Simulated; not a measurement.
NbTe2:

```xyz
3
Lattice="3.7205 0.0000 0.0000 -1.8602 3.2220 0.0000 0.0000 0.0000 7.1483" Properties=species:S:1:pos:R:3 pbc="T T T"
Te    0.0000    2.1480    1.8183
Te    1.8602    1.0740    5.3300
Nb    0.0000    0.0000    0.0000
```

Measurements of this composition are mostly on another form, of space group No. 12.

Base run:

```yaml
Program: an electronic-structure code
Functional: PBEsol
Potentials_or_basis: all-electron LAPW, scalar-relativistic
Cutoff: 218 eV
Density_cutoff: 871 eV
Basis_error_allowed: 0.002 eV/atom
k_mesh: 8 × 8 × 4
Occupations: fermi-dirac, width 0.05 eV
Spin: no spin polarisation
Hubbard_terms: Nb d U = 6 eV
```

Its results: band gap on the k mesh none (metal or under the smearing width); pressure -0.9 GPa; largest force 0.071 eV/Å.

Q: The run is repeated on the same cell with these changes: hubbard terms from Nb d U = 6 eV to Nb d U = 4 eV. What comes out?

A: Band gap on the k mesh none (metal or under the smearing width); pressure -2.5 GPa; largest force 0.109 eV/Å.

Caveats: U is the effective U less J, on atomic orbitals that reach past the spheres; this functional lacks dispersion, which binds the layers, so the pressure and a relaxed spacing across them are unreliable; U without spin polarisation on a metal has little footing; the U is typed as a test and isn't derived for this compound.

Not every run made on this cell is shown here.

Cost: of two timed runs behind this (inputs of 3 atoms), the shorter took 17 s of wall time and the longer 26 s, on 2 threads of Arm Neoverse V2. Launch command: `dft run input.yaml --threads 2 --pin off --max-ram 8192MiB --backend cpu --events-out ev --progress --plain --runs-dir out`. The hosts were shared, and the program was a development build.
